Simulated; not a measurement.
# Two states of CaCrF6

```
Cr Ca F
1.0
     2.63875    1.52348    4.66595
    -2.63875    1.52348    4.66595
     0.00000   -3.04697    4.66595
Cr Ca F
1 1 6
Direct
  0.00000 0.00000 0.00000
  0.50000 0.50000 0.50000
  0.22000 0.63000 0.92500
  0.92500 0.22000 0.63000
  0.63000 0.92500 0.22000
  0.78000 0.37000 0.07500
  0.07500 0.78000 0.37000
  0.37000 0.07500 0.78000
```

Single point with r2SCAN. Cutoff 500 eV, PAW datasets, 4×4×4 Γ-centred k mesh, gaussian filling (width 0.0365 eV).

State A: no moments (no spin polarisation). State B: Cr1 up (collinear spin).

Question: Compare the two self-consistent states.

Answer: State B is lower by 223.0 meV an atom at zero smearing; in free energy at this smearing B lies -221.3 meV an atom from A.

| state | free energy (meV/atom) | largest moment in a small sphere (μB) | net moment (μB/cell) | gap on mesh (eV) | pressure (GPa) | largest force (eV/Å) |
| --- | --- | --- | --- | --- | --- | --- |
| A | 221.3 | 0.00 | 0.00 | metal | -6.4 | 1.23 |
| B | 0.0 | 1.68 | 2.00 | 0.68 | -5.7 | 1.13 |

Origin: a database entry at a rescaled volume. Caveats: the Fermi level lies in a narrow band between gaps, which spin or distortion may split; the k mesh is coarse if the cell is a metal.

Of two timed runs behind this (inputs of 8 atoms), the shorter took 78 s of wall time and the longer 2 min, on one thread (processor not recorded). The program was a development build.
